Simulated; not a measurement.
# CdTe (zincblende): a single-point run

Wanted: a converged single-point run for CdTe (zincblende), and a check of what comes out. The structure is shown as the input types it.

Program: an electronic-structure code. Level of theory: DFT PBE, scalar-relativistic, plane waves, PAW. These are calculated values, not measurements.

1 further run of the same task is left out (it didn't finish). Runs told in other sessions of the task aren't counted.

**What is known from experiment.**

**Q: What is the structure, and how large is the cell?**

A: The phase is cubic zinc blende, space group $F\bar{4}3m$, and the compiled cell edge at room temperature is $a = 6.4805 \pm 0.0004$ Å [1]. A static, zero-kelvin cell should be smaller by several thousandths of an ångström, because thermal expansion and zero-point motion both enlarge the measured one; that is well beyond the quoted uncertainty. In a nanocrystalline quantum-dot film on ZMO/CdS, annealed at low temperature, electron microscopy gives a (111) spacing of about $0.369$ nm [13]. This is a little over 1% below the spacing implied by the bulk cell, and is a doubtful guide to the ideal crystal.

**Q: What are the band gap and the nearby optical energies?**

A: The compiled gap is $1.606$ eV at 2 K [3], and the free-exciton binding energy is $10$ meV [6]. An exciton line therefore lies below the gap by that amount. Spin-orbit splitting raises the valence-band top, so a calculation without it should give a gap larger by about $0.3$ eV, other things being equal. Zero-point motion lowers the measured gap further. The $E_1$ transition is put at $3.44$ eV at 77 K and $3.28$ eV at room temperature [5], a fall of $0.16$ eV on warming.

**Q: What are the zone-centre phonons and the dielectric constants?**

A: Compiled room-temperature Raman values are $140$ cm$^{-1}$ for the TO mode and $169$ cm$^{-1}$ for the LO mode [2]. A second compilation has $140$ and $170$ cm$^{-1}$ [5], and infrared reflectivity also gives $140$ cm$^{-1}$ for TO [10]. The static relative permittivity is $10.2$ [4] and the high-frequency constant $7.2$ [7], both at room temperature. With the TO and LO frequencies above, they satisfy the Lyddane–Sachs–Teller relation to within a few per cent. Like the other figures from reference works, these suit a general comparison better than a fine test.

**Q: How stiff is the crystal, and how do its bands respond to shear?**

A: The compiled elastic constants are $C_{11} = 53.3$, $C_{12} = 36.5$ and $C_{44} = 20.4$ GPa [9]. The first two imply a bulk modulus of about $42$ GPa, as also tabulated [8]. For the valence-band shear deformation potential $b$, one paper quotes two earlier experimental results, $-1.05 \pm 0.01$ eV and $1.24$ eV, the second printed without a minus sign [12]. Their magnitudes differ by roughly $0.2$ eV. The same paper describes its own result as close to the first [12].

**Q: What happens under pressure?**

A: In a Bridgman-grown n-type single crystal compressed at room temperature, resistivity, carrier density and mobility change abruptly at about $4$ GPa [11]. The authors assign this to the transition to the rock-salt phase and find it in agreement with X-ray diffraction [11]. An onset seen on compression can lie above the equilibrium pressure that calculated enthalpies give.

Sources

[1] a printed reference work, on crystal structures and unit cells of minerals
[2] a printed reference work, on zone-centre phonons in semiconductors and insulators
[3] a printed reference work, on properties of compound semiconductors and elemental semiconductors
[4] a printed reference work, on semiconductor lattice properties for microwave transistors
[5] a printed reference work, on Raman scattering in narrow gap semiconductors
[6] a printed reference work, on luminescence-related properties of II-VI compound semiconductors
[7] a printed reference work, on mercury cadmium telluride alloy properties for infrared detectors
[8] a printed reference work, on semiconductor families for infrared photodetectors
[9] a printed reference work, on elastic constants of cubic semiconductor crystals
[10] a printed reference work, on infrared lattice optical properties of polar semiconductors
[11] "Hall-effect and resistivity measurements in CdTe and ZnTe at high pressure: Electronic structure of impurities in the zincblende phase and the semi-metallic or metallic character of the high-pressure phases" (2010, arXiv:1009.4304)
[12] "Angle-resolved optically detected magnetic resonance as a tool for strain determination in nanostructures" (2021, arXiv:2106.06451)
[13] "Study on the Aqueous CdTe Quantum Dots Solar Device Deposited by Blade Coating on Magnesium Zinc Oxide Window Layer" (2022, doi:10.3390/nano12091523)

This is context; the session makes no direct comparison.

### 1 The system as given

Symmetry: F-43m, No. 216, cubic system. Conventional cell: a = 6.618 Å, b = 6.618 Å, c = 6.618 Å, α = 90.00°, β = 90.00°, γ = 90.00°. Cd (site symmetry -43m) is surrounded by 4 Te at 2.87 Å. Te (site symmetry -43m) is surrounded by 4 Cd at 2.87 Å.

As a file:

```cif
data_structure
_symmetry_space_group_name_H-M 'P 1'
_symmetry_Int_Tables_number 1
_cell_length_a 4.6798
_cell_length_b 4.6798
_cell_length_c 4.6798
_cell_angle_alpha 60.000
_cell_angle_beta 60.000
_cell_angle_gamma 60.000
_cell_volume 72.47
loop_
_atom_site_label
_atom_site_type_symbol
_atom_site_fract_x
_atom_site_fract_y
_atom_site_fract_z
_atom_site_occupancy
Cd1 Cd 0.00000 0.00000 0.00000 1
Te1 Te 0.25000 0.25000 0.25000 1
```

### 2 The run

input.yaml

```yaml
crystal:
  lattice:
    - [0.0, 3.3090893088, 3.3090893088]
    - [3.3090893088, 0.0, 3.3090893088]
    - [3.3090893088, 3.3090893088, 0.0]
  atoms:
    - { symbol: Cd, position: [0.0, 0.0, 0.0] }
    - { symbol: Te, position: [0.25, 0.25, 0.25] }
basis:
  ecutwfc: 420
  ecutrho_ratio: 2
kpoints:
  mp_grid: { grid: [10, 10, 10] }
hamiltonian:
  xc: pbe
scf:
  occupations: { method: gaussian, width: 0.05 }
  max_iter: 60
output:
  forces: true
  stress: true
```

Started as:

```bash
$ dft run input.yaml --threads 2 --pin off --max-ram 2662MiB --backend cpu --events-out ev --progress --plain --runs-dir out
```

Q: Will this input give a usable result? If not, why, and what should change?

The program finished normally, with warnings (cutoff below recommended). Its log warns: «basis.ecutrho_ratio = 2 (ecutrho = 840 eV) is below the records' recommended 1680 eV»

Look at the input: basis.ecutrho_ratio is 2. What could go wrong: density grid too coarse. It still converged here, which does not make the setting sound.

Run again and compare: set basis.ecutrho_ratio to 4.

Timing: of two timed runs behind this (inputs of 2 atoms), the shorter needed 3.4 s of wall time and the longer 3.6 s, on 2 threads of Arm Neoverse V2. Among them: PBE single point, 3.6 s. The hosts were shared, and the program was a development build.
